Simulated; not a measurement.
# Cu2O (Cuprite) (Pn-3m): equation of state

Aim: energy against volume of Cu2O (Cuprite) in PBEsol, for its equilibrium volume and stiffness.

Everything below comes from runs of the program. Logs are shortened: lines on timing, memory, paths and dates and some standing lists are left out, and cuts for length are marked.

**Measured values to compare with.**

From “Phonons, Nature of Bonding and Their Relation to Anomalous Thermal Expansion Behavior of M2O (M=Au, Ag, Cu)”, 2013, arxiv:1311.4701, for a bulk crystal of Cu2O: bulk modulus 112 GPa.

The results are compared with them further down.

## Step 1: The structure

Symmetry: Pn-3m, No. 224, cubic system. Conventional cell: a = 4.260 Å, b = 4.260 Å, c = 4.260 Å, α = 90.00°, β = 90.00°, γ = 90.00°. Cu (site symmetry -3m) is surrounded by 2 O at 1.84 Å. Around O (site symmetry -43m) lie 4 Cu at 1.84 Å.

## Step 2: Single point, PBEsol, 12.11 Å³/atom (volume scaled by 0.94)

The input, input.yaml:

```yaml
crystal:
  lattice:
    - [4.1730368231, 0.0, 0.0]
    - [0.0, 4.1730368231, 0.0]
    - [0.0, 0.0, 4.1730368231]
  atoms:
    - { symbol: Cu, position: [0.75, 0.25, 0.75] }
    - { symbol: Cu, position: [0.75, 0.75, 0.25] }
    - { symbol: Cu, position: [0.25, 0.75, 0.75] }
    - { symbol: Cu, position: [0.25, 0.25, 0.25] }
    - { symbol: O, position: [0.5, 0.5, 0.5] }
    - { symbol: O, position: [0.0, 0.0, 0.0] }
hamiltonian:
  xc: pbesol
  pseudopotentials: { kind: paw }
kpoints:
  mp_grid: { grid: [6, 6, 6] }
scf:
  occupations: { method: fermi_dirac, width: 0.05 }
output:
  forces: true
  stress: true
  eigenvalues: true
```

Potentials or basis: built-in PAW.

Run with:

```bash
$ dft run input.yaml --threads 2 --pin off --max-ram 5632MiB --backend cpu --events-out ev --progress --plain --runs-dir out
```

Output:

```text
Warning: RAYON_NUM_THREADS=2 ignored (pool sized by the plan → 2); use --threads N
Engine: dft, x86_64-unknown-linux-gnu
Pseudopotentials: kind: paw
Pseudopotential: Cu, paw, valence charge 19, recommended cutoff 420 eV (normal), Cu.paw
Pseudopotential: O, paw, valence charge 6, recommended cutoff 420 eV (normal), O.paw
Functional definition: PBEsol
  exchange = pbesol_x
  correlation = pbesol_c
Crystal: 6 atoms, lattice volume = 72.670 Å³
Basis set: ecut = 420 eV, 1365 PW (Γ), exchange–correlation on 60×60×60 points (8 copies of the dense FFT grid, shifted against one another)
Bands: 53, of which v1, the nominal top of the filled ones, is band 44 counted from 1 (43 counted from 0)
Symmetry: 48 space group operations
Space group: Pn-3m (ITA 224), of the structure as read, at distance tolerance 4.2e-5 Å
k-points: 20 of 216
Non-local potential: Cu, projectors of the file, l = 0: 3, l = 1: 2, l = 2: 3, l = 3: 1
Non-local potential: O, projectors of the file, l = 0: 2, l = 1: 2, l = 2: 1
PAW form: soft (Blöchl's): semilocal exchange-correlation on the pseudo side does not see the compensation charge
PAW frozen core: Cu, regenerated for the run's functional, and the local potential with it (the file was generated under x = pbe(κ = 0.804, μ = 0.2195149727645171), c = pbe(β = 0.06672455060314922))
PAW frozen core: O, regenerated for the run's functional, and the local potential with it (the file was generated under x = pbe(κ = 0.804, μ = 0.2195149727645171), c = pbe(β = 0.06672455060314922))
PAW one-centre angular grid: Cu, 590 points (default); XC on 64 Gauss nodes
PAW one-centre angular grid: O, 110 points (default); XC on 64 Gauss nodes
Initial density: superposition of atomic densities (neutral atoms: chi_scale 0, normalization atom), corrected by the library's trained network
Initial wavefunctions: pseudopotential atomic-orbital guess
Functional: x = pbesol(κ = 0.804, μ = 0.12345679012345678), c = pbesol(β = 0.046)
SCF iter   1: F=—  HF=-27473.952634 eV  |F-HF|=—  |Δ(HF+E_count)|=         —  Δρ=2.03e-2  dr2=1.95e-1  ethr=1.77e-3  ⟨swp⟩=6.2  Hψ=3816  notcnv=0  defer=3
preconditioner: auto → Resta (q_TF=auto, 2.817 Å⁻¹)  ε∞=11.0  [insulator: Δε(μ)=0.644 eV  Ē_g=10.328 eV  σ=0.050 eV  W_gap=1.00  n_scr=26 (ndim 8)  ℏωp=32.6 eV  f_vac=0.015  D(μ)=0.00/eV (n_scr^D=0)  ε∞_Penn≈11.0]
SCF iter   2: F=—  HF=-27473.919213 eV  |F-HF|=—  |Δ(HF+E_count)|=   3.34e-2  Δρ=9.57e-3  dr2=3.48e-2  ethr=2.22e-4  ⟨swp⟩=2.2  Hψ=1881  notcnv=0  defer=54
SCF iter   3: F=—  HF=-27473.906008 eV  |F-HF|=—  |Δ(HF+E_count)|=   1.32e-2  Δρ=4.16e-3  dr2=8.38e-3  ethr=3.96e-5  ⟨swp⟩=2.0  Hψ=1932  notcnv=0  defer=34
automatic band count: iteration 3 solves 52 bands in place of 53: the levels show a gap, and the empty bands left out lie too high to hold charge; the band table lists the bands solved (type scf.n_extra_bands for more)
SCF iter   4: F=—  HF=-27473.904669 eV  |F-HF|=—  |Δ(HF+E_count)|=   1.34e-3  Δρ=1.49e-3  dr2=1.36e-3  ethr=9.53e-6  ⟨swp⟩=1.8  Hψ=1165  notcnv=0  defer=34
SCF iter   5: F=—  HF=-27473.904453 eV  |F-HF|=—  |Δ(HF+E_count)|=   2.16e-4  Δρ=4.01e-4  dr2=7.09e-5  ethr=1.55e-6  ⟨swp⟩=2.0  Hψ=1296  notcnv=0  defer=34
SCF iter   6: F=—  HF=-27473.904410 eV  |F-HF|=—  |Δ(HF+E_count)|=   4.29e-5  Δρ=1.15e-4  dr2=7.24e-6  ethr=8.05e-8  ⟨swp⟩=2.0  Hψ=1522  notcnv=0  defer=34
SCF iter   7: F=—  HF=-27473.904409 eV  |F-HF|=—  |Δ(HF+E_count)|=   5.15e-7  Δρ=4.18e-5  dr2=9.58e-7  ethr=8.22e-9  ⟨swp⟩=1.2  Hψ=1077  notcnv=0  defer=34
SCF iter   8: F=-27473.904409 eV  HF=-27473.904409 eV  |F-HF|=5.42e-9  |Δ(HF+E_count)|=   7.19e-8  Δρ=3.46e-6  dr2=7.49e-9  ethr=1.14e-10  ⟨swp⟩=6.2  Hψ=4134  notcnv=0
SCF 1 converged in 8 iterations: F = -27473.904409 eV  dr2 = 7.49e-9
SCF converged after 8 iterations
Free energy (F): -27473.904409 eV
Harris-Foulkes:  -27473.904409 eV  (|F-HF|=5.42e-9)
Internal energy: -27473.904380 eV  (E = F + TS)
E sigma→0 (E₀):  -27473.904395 eV
Entropy (-TS):   -0.000030 eV (-0.005 meV/atom)
Fermi energy:    12.313003 eV
--- Per-component energies (eV) ---
  E_band       = -1763.986278
  E_kinetic    = 1547.814593
  E_local      = -19298.297327  (includes V_loc(G=0)·N_el)
  E_nonlocal   = 1681.531634
  E_hartree    = 8416.854661
  E_xc         = -496.188744
  E_vxc        = -641.207225  (∫ρ·V_xc dr)
  E_paw        = -6820.974716  (= ΣΔE_a)
  E_vpaw       = -1887.555294  (= ΣTr[D̂ρ^β])
  E_aug_tail   = 0.006142  (compensation charges beyond the density's cutoff)
  E_ewald      = -12505.546007
  E_core_change = 0.895385  (= ΣΔE_core)
  E_smearing   = -0.000030  (= −TS)
  E_closure    = -0.000000  (closes the sum)
  Σ components = -27473.904409   (vs F -27473.904409, Δ=0.00e0)
--- Forces (eV/Å), atoms counted from 1 ---
  atom   1  Cu     0.00000000    -0.00000000     0.00000000
  atom   2  Cu     0.00000000     0.00000000     0.00000000
  atom   3  Cu     0.00000000    -0.00000000    -0.00000000
  atom   4  Cu     0.00000000    -0.00000000     0.00000000
  atom   5  O     -0.00000000     0.00000000    -0.00000000
  atom   6  O     -0.00000000    -0.00000000    -0.00000000
  max |Σ_I F_I| component: 6.94e-18 eV/Å
--- Stress (GPa, compression-positive) ---
        5.045733       0.000000       0.000000
        0.000000       5.045733       0.000000
        0.000000       0.000000       5.045733
  P = ⅓ Tr σ = 5.0457 GPa (50.457 kbar)
--- Band table (eV; the first three rows and the last of 20) ---
  k-point 0: bands = ["-100.0259", "-100.0236", "-100.0236", "-100.0236", "-57.7612", "-57.7416", "-57.7416", "-57.7416", "-57.4902", "-57.4902", "-57.4798", "-57.4798", "-57.4798", "-57.4754", "-57.4754", "-57.4754", "-8.7354", "-7.8314", "4.0427", "4.0427", "4.0427", "6.5949", "6.7126", "6.7126", "6.7126", "8.5912", "8.5912", "8.7233", "8.7233", "8.7233", "9.7315", "9.7315", "9.8522", "9.8522", "9.8522", "10.0138", "10.0138", "10.0138", "10.2429", "10.2429", "10.2429", "11.9437", "11.9437", "11.9437", "12.5923", "12.8664", "12.8664", "20.1833", "20.1833", "20.1833", "21.3593", "21.3593"]
  k-point 1: bands = ["-100.0257", "-100.0238", "-100.0237", "-100.0237", "-57.7599", "-57.7429", "-57.7416", "-57.7416", "-57.4895", "-57.4892", "-57.4805", "-57.4796", "-57.4796", "-57.4764", "-57.4756", "-57.4756", "-8.6751", "-7.8916", "4.1228", "4.1541", "4.1541", "6.0615", "6.4186", "6.4186", "7.0875", "8.6445", "8.7232", "8.7733", "8.9453", "8.9453", "9.7156", "9.7534", "9.7854", "9.8927", "9.8927", "9.8995", "10.0766", "10.0766", "10.0871", "10.2152", "10.2152", "10.9165", "11.8674", "11.8674", "12.8356", "13.3518", "13.9793", "19.6546", "19.9841", "20.0338", "20.0338", "20.7497"]
  k-point 2: bands = ["-100.0254", "-100.0242", "-100.0237", "-100.0237", "-57.7564", "-57.7465", "-57.7416", "-57.7416", "-57.4876", "-57.4865", "-57.4824", "-57.4791", "-57.4791", "-57.4791", "-57.4762", "-57.4762", "-8.5096", "-8.0568", "4.3712", "4.4559", "4.4559", "5.3884", "5.8477", "5.8477", "7.5511", "8.6094", "8.8085", "9.0853", "9.3107", "9.3107", "9.4860", "9.5805", "9.6782", "9.8135", "9.8381", "9.8381", "9.9855", "9.9929", "10.1308", "10.1308", "10.4033", "10.4033", "11.6622", "11.6622", "13.4954", "14.5137", "14.7388", "17.9378", "19.7411", "19.7411", "19.7796", "19.9509"]
  k-point 19: bands = ["-100.0244", "-100.0241", "-100.0241", "-100.0241", "-57.7620", "-57.7415", "-57.7415", "-57.7415", "-57.4892", "-57.4892", "-57.4892", "-57.4759", "-57.4759", "-57.4756", "-57.4756", "-57.4756", "-8.5197", "-7.9261", "4.1621", "4.1621", "4.1621", "5.7257", "5.7257", "5.7257", "8.3591", "8.3591", "8.3591", "9.1458", "9.1458", "9.4242", "9.4242", "9.4242", "9.7958", "9.7958", "9.7958", "10.0280", "10.0280", "10.0280", "10.1828", "10.1828", "10.8760", "11.3229", "11.3229", "11.3229", "14.2110", "14.2110", "14.2110", "17.0041", "17.0041", "17.0041", "19.0287", "20.2129"]
```

It took 3.1 s on 2 threads of Intel Xeon Platinum 8259CL at 2.50GHz (Skylake/Cascade Lake), shared host; peak memory 0.44 GiB.

Results:

| Property | Result |
| --- | --- |
| Free energy | -27473.9044 eV |
| Pressure | 5.0 GPa |
| Band gap on the k mesh | 0.65 eV, direct |

Caveat: the pressure holds a Pulay correction of +0.4 GPa for the finite cutoff; the PAW data sets come from PBE, with cores solved anew for the run's functional, which leaves a small shift of forces and pressure.

## Step 3: Single point, PBEsol, 12.37 Å³/atom (volume scaled by 0.96)

Changes to input.yaml since step 2:

```diff
@@ -2,5 +2,5 @@
   lattice:
-    - [4.1730368231, 0.0, 0.0]
-    - [0.0, 4.1730368231, 0.0]
-    - [0.0, 0.0, 4.1730368231]
+    - [4.2024253747, 0.0, 0.0]
+    - [0.0, 4.2024253747, 0.0]
+    - [0.0, 0.0, 4.2024253747]
   atoms:
```

Potentials or basis: built-in PAW.

Run with:

```bash
$ dft run input.yaml --threads 2 --pin off --max-ram 5632MiB --backend cpu --events-out ev --progress --plain --runs-dir out
```

Wall time 3.8 s (2 threads of Intel Xeon Platinum 8259CL at 2.50GHz (Skylake/Cascade Lake), shared host); peak memory 0.44 GiB.

Results (log left out):

- Free energy: -27473.9376 eV
- Pressure: 2.0 GPa
- Band gap on the k mesh: 0.60 eV, direct

Caveat: the pressure holds a Pulay correction of +0.4 GPa for the finite cutoff; the PAW data sets come from PBE, with cores solved anew for the run's functional, which leaves a small shift of forces and pressure.

## Step 4: Single point, PBEsol, 12.63 Å³/atom (volume scaled by 0.98)

Changes to input.yaml since step 3:

```diff
@@ -2,5 +2,5 @@
   lattice:
-    - [4.2024253747, 0.0, 0.0]
-    - [0.0, 4.2024253747, 0.0]
-    - [0.0, 0.0, 4.2024253747]
+    - [4.2314085345, 0.0, 0.0]
+    - [0.0, 4.2314085345, 0.0]
+    - [0.0, 0.0, 4.2314085345]
   atoms:
@@ -23 +23,5 @@
   eigenvalues: true
+  write_density: true
+  write_potential: true
+  elf: true
+  volumetric_format: npy
```

Run with:

```bash
$ dft run input.yaml --threads 2 --pin off --max-ram 5632MiB --backend cpu --events-out ev --progress --plain --runs-dir out
```

It took 4.3 s on 2 threads of Intel Xeon Platinum 8259CL at 2.50GHz (Skylake/Cascade Lake), shared host; peak memory 0.45 GiB.

Results (log left out):

```
Free energy            : -27473.9427 eV
Pressure               : -0.8 GPa
Band gap on the k mesh : 0.55 eV, direct
```

Caveat: the pressure holds a Pulay correction of +0.4 GPa for the finite cutoff; the PAW data sets come from PBE, with cores solved anew for the run's functional, which leaves a small shift of forces and pressure.

## Step 5: Single point, PBEsol, 12.88 Å³/atom

Changes to input.yaml since step 4:

```diff
@@ -2,5 +2,5 @@
   lattice:
-    - [4.2314085345, 0.0, 0.0]
-    - [0.0, 4.2314085345, 0.0]
-    - [0.0, 0.0, 4.2314085345]
+    - [4.26, 0.0, 0.0]
+    - [0.0, 4.26, 0.0]
+    - [0.0, 0.0, 4.26]
   atoms:
@@ -23,5 +23 @@
   eigenvalues: true
-  write_density: true
-  write_potential: true
-  elf: true
-  volumetric_format: npy
```

Run with:

```bash
$ dft run input.yaml --threads 2 --pin off --max-ram 5632MiB --backend cpu --events-out ev --progress --plain --runs-dir out
```

It took 2.8 s on 2 threads of Intel Xeon Platinum 8259CL at 2.50GHz (Skylake/Cascade Lake), shared host; peak memory 0.43 GiB.

It converged, with:

* Free energy: -27473.9230 eV
* Pressure: -3.2 GPa
* Band gap on the k mesh: 0.50 eV, direct

Caveat: the pressure holds a Pulay correction of +0.4 GPa for the finite cutoff; the PAW data sets come from PBE, with cores solved anew for the run's functional, which leaves a small shift of forces and pressure.

## Step 6: Single point, PBEsol, 13.14 Å³/atom (volume scaled by 1.02)

Changes to input.yaml since step 5:

```diff
@@ -2,5 +2,5 @@
   lattice:
-    - [4.26, 0.0, 0.0]
-    - [0.0, 4.26, 0.0]
-    - [0.0, 0.0, 4.26]
+    - [4.2882127427, 0.0, 0.0]
+    - [0.0, 4.2882127427, 0.0]
+    - [0.0, 0.0, 4.2882127427]
   atoms:
```

Potentials or basis: built-in PAW.

Run with:

```bash
$ dft run input.yaml --threads 2 --pin off --max-ram 5632MiB --backend cpu --events-out ev --progress --plain --runs-dir out
```

Wall time 3.5 s (2 threads of Intel Xeon Platinum 8259CL at 2.50GHz (Skylake/Cascade Lake), shared host); peak memory 0.45 GiB.

The run converged. Its results:

```yaml
Free_energy: -27473.8807 eV
Pressure: -5.4 GPa
Band_gap_on_the_k_mesh: 0.45 eV, direct
```

Caveat: the pressure holds a Pulay correction of +0.4 GPa for the finite cutoff; the PAW data sets come from PBE, with cores solved anew for the run's functional, which leaves a small shift of forces and pressure.

(Continued in part 2 of 2.)
